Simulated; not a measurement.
Ideal shear of a crystal plane in AlN

These are results of DFT r2SCAN, scalar-relativistic, plane waves, PAW, not measurements. Cutoff 500 eV, Γ-centred 7×5×2 k-points, Gaussian smearing of 0.05 eV. No spin polarisation. Energies are free energies at this smearing, counted from the undisturbed cell; pressure is positive in compression.

The undisturbed cell (relaxed at this level):

```xyz
16
Lattice="1.5533 -2.6905 0.0000 0.0000 0.0000 -4.9784 9.3200 5.3809 0.0000" Properties=species:S:1:pos:R:3 pbc="T T T"
Al    8.5433    3.1389   -4.9700
Al    0.7767    0.4484   -4.9700
Al    3.8833    0.4484   -4.9700
Al    5.4367    3.1389   -4.9700
Al    8.5433    4.9325   -2.4808
Al    2.3300   -0.4484   -2.4808
Al    3.8833    2.2420   -2.4808
Al    6.9900    2.2420   -2.4808
N     8.5433    3.1389   -3.0701
N     0.7767    0.4484   -3.0701
N     3.8833    0.4484   -3.0701
N     5.4367    3.1389   -3.0701
N     8.5433    4.9325   -0.5809
N     2.3300   -0.4484   -0.5809
N     3.8833    2.2420   -0.5809
N     6.9900    2.2420   -0.5809
```

The cut lies on the cell's a–b face, a (1 0 0) plane (indices in the standard cell, whose axes needn't be the Cartesian ones shown) of area 15.47 Å², between layers 1.79 Å apart. Vector c is tilted by f times 1·a − 1·b (length 5.868 Å) with the atoms' Cartesian places fixed: one unrelaxed fault a cell. The traction is dγ/du, the slope of γ against the slip u in Å. Some rows repeat others by symmetry and weren't run.

```csv
f,γ (mJ/m²),traction (GPa)
0.0000,0,0.0
0.0833,866,33.6
0.1667,3049,52.9
0.2500,5737,53.2
0.3333,7863,31.4
0.4167,8900,13.0
0.5000,9208,0.0
0.5833,8900,-13.0
0.6667,7863,-31.4
0.7500,5737,-53.2
0.8333,3049,-52.9
0.9167,866,-33.6
```

Q: Read off the first barrier and the stress needed to climb it, and compare with Frenkel's sinusoid.

A: The first sampled maximum lies at f = 0.500, a slip of 2.93 Å, with γ ≈ 9208 mJ/m², which stands in for the unstable fault energy γ_us, and the steepest sampled slope before it is 53.2 GPa. A sinusoid γ = γ_us sin²(πu/λ) with its maximum there has λ = 5.87 Å and a largest slope πγ_us/λ = 49.3 GPa (1 mJ/m² per Å = 0.01 GPa).

Q: Is there a metastable fault on this line?

A: Apart from points where γ returns to about zero, no local minimum shows among the samples, so at this sampling the line offers no fault for a dislocation to split on; a fault can still lie off the line.

The cut is rigid; relaxing the faces lowers these energies and usually the stresses.

The gap closes along the scan, which can put kinks into the curve.

Cost: 7 runs of about 7.8 core-minutes in all, on Arm Neoverse V1 (shared hosts).